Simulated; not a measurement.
Molecular dynamics on a 1×1×1 supercell (4 atoms) of PtTe (R-3m), relaxed with r2SCAN+rVV10. Forces come from PBE: a Nosé-Hoover thermostat at fixed volume, 800 K, steps of 2 fs. Spin polarisation is off, nuclei are classical, and the run is far too short for thermal averages.

```yaml
crystal:
  lattice:
    - [1.9831261862, 1.1449584374, 6.7186548445]
    - [-1.9831261862, 1.1449584374, 6.7186548445]
    - [0.0, -2.2899168748, 6.7186548445]
  atoms:
    - { symbol: Te, position: [0.5977817108, 0.5977817108, 0.5977817108] }
    - { symbol: Te, position: [0.4022182892, 0.4022182892, 0.4022182892] }
    - { symbol: Pt, position: [0.8699064098, 0.8699064098, 0.8699064098] }
    - { symbol: Pt, position: [0.1300935902, 0.1300935902, 0.1300935902] }
kpoints:
  mp_grid: { grid: [4, 4, 4] }
hamiltonian:
  xc: pbe
scf:
  occupations: { method: fermi_dirac, width: 0.069 }
md:
  ensemble: nvt_nose_hoover
  temperature: 800
  timestep: 2.0
  n_steps: 30
  initial_velocities: maxwell_boltzmann
  seed: 2625
```

Run as `dft run input.yaml --threads 4 --pin off --max-ram 3686MiB --backend cpu --events-out ev --progress --plain --runs-dir out`. It took 54 s on 4 threads of Arm Neoverse V1, with other jobs on the host, load about 1.3 per core; peak host memory 0.49 GiB.

```csv
step,t (fs),T (K),free energy F from step 0 (meV/atom),kinetic energy (meV/atom),largest force (eV/Å)
0,0,800,0.0,77.6,0.50
1,2,799,0.1,77.5,0.51
2,4,794,0.6,77.0,0.53
3,6,784,1.6,76.0,0.56
4,8,770,3.0,74.6,0.61
5,10,751,4.8,72.8,0.68
6,12,729,6.9,70.6,0.81
7,14,702,9.5,68.1,0.94
8,16,673,12.3,65.3,1.07
9,18,641,15.5,62.2,1.20
10,20,607,18.8,58.9,1.32
11,22,572,22.3,55.4,1.44
12,24,535,25.9,51.9,1.55
13,26,498,29.6,48.3,1.65
14,28,461,33.2,44.7,1.75
15,30,425,36.8,41.2,1.84
16,32,391,40.2,37.9,1.92
17,34,359,43.4,34.8,2.00
18,36,329,46.4,31.9,2.06
19,38,302,49.1,29.3,2.11
20,40,279,51.5,27.0,2.15
21,42,259,53.6,25.1,2.19
22,44,243,55.2,23.6,2.21
23,46,232,56.5,22.4,2.22
24,48,224,57.4,21.7,2.22
25,50,220,57.9,21.3,2.21
26,52,221,58.0,21.4,2.20
27,54,225,57.8,21.8,2.17
28,56,233,57.3,22.6,2.14
29,58,244,56.4,23.6,2.10
30,60,258,55.3,25.0,2.05
```

The temperature starts at 800 K, is lowest at step 25 (220 K, 50 fs) and ends at 258 K. The thermostat hasn't had time to restore it. The atoms start on their lattice sites with kinetic energy alone, so much of it first passes into potential energy. By the last step the atoms have moved 0.12 Å in the root mean square, the drift of the whole cell taken out, 0.15 Å at most.

Positions (Å) and forces (eV/Å) at step 30:
```
Te  -0.116  -0.053  12.124     0.547  -0.112  -0.268
Te   0.065   0.005   8.063    -0.148   0.819  -0.122
Pt  -0.025  -0.095  17.497     0.277   1.154   0.916
Pt   0.058   0.126   2.638    -0.676  -1.861  -0.525
```
